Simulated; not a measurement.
Set up this calculation, as the native input.

| Item | Value |
| --- | --- |
| Task | single point |
| Functional | PBE |
| Potentials or basis | built-in PAW |
| Cutoff | 420 eV (not typed: the program's choice for these potentials) |
| k mesh | 9 × 9 × 1 |
| Occupations | fermi-dirac, width 0.05 eV |
| Spin | no spin polarisation |
| Boundary along the surface normal | dipole_correction |
| Miller | [0, 0, 1] |
| Bulk formula | NbRh |

Slab: NbRh, a slab with vacuum.

```
Rh Nb
1.0
     2.84200    0.00000    0.00000
     0.00000    2.84200    0.00000
     0.00000    0.00000   24.52250
Rh Nb
3 3
Direct
  0.50000 0.50000 0.30584
  0.50000 0.50000 0.46117
  0.50000 0.50000 0.61650
  0.00000 0.00000 0.38350
  0.00000 0.00000 0.53883
  0.00000 0.00000 0.69416
```

The cell isn't the ideal one: the (0 0 1) slab of NbRh, cut from the database cell, not relaxed.

These files were run (other wordings do the same):

input.yaml

```yaml
crystal:
  lattice:
    - [2.842, 0.0, 0.0]
    - [0.0, 2.842, 0.0]
    - [0.0, 0.0, 24.5225]
  atoms:
    - { symbol: Rh, position: [0.5, 0.5, 0.3058415741] }
    - { symbol: Nb, position: [0.0, 0.0, 0.3835049444] }
    - { symbol: Rh, position: [0.5, 0.5, 0.4611683148] }
    - { symbol: Nb, position: [0.0, 0.0, 0.5388316852] }
    - { symbol: Rh, position: [0.5, 0.5, 0.6164950556] }
    - { symbol: Nb, position: [0.0, 0.0, 0.6941584259] }
hamiltonian:
  xc: pbe
  pseudopotentials: { kind: paw }
kpoints:
  mp_grid: { grid: [9, 9, 1] }
scf:
  occupations: { method: fermi_dirac, width: 0.05 }
output:
  forces: true
  eigenvalues: true
efield:
  axis: 3
  dipole_correction: true
  ramp_width: 0.04
```

Potentials or basis: built-in PAW.

Run with:

```sh
$ dft run input.yaml --threads 4 --pin off --max-ram 11264MiB --backend cpu --events-out ev --progress --plain --runs-dir out
```

Results of the run:

```json
{
  "Largest force": "1.028 eV/Å",
  "Band gap on the k mesh": "none (metal or under the smearing width)",
  "Work function of the upper face": "4.64 eV",
  "Work function of the lower face": "4.46 eV",
  "Dipole across the slab": "-0.008 e·Å"
}
```

It took 4.1 s on 4 threads of Arm Neoverse V2, with other jobs on the host, peak memory 0.56 GiB.
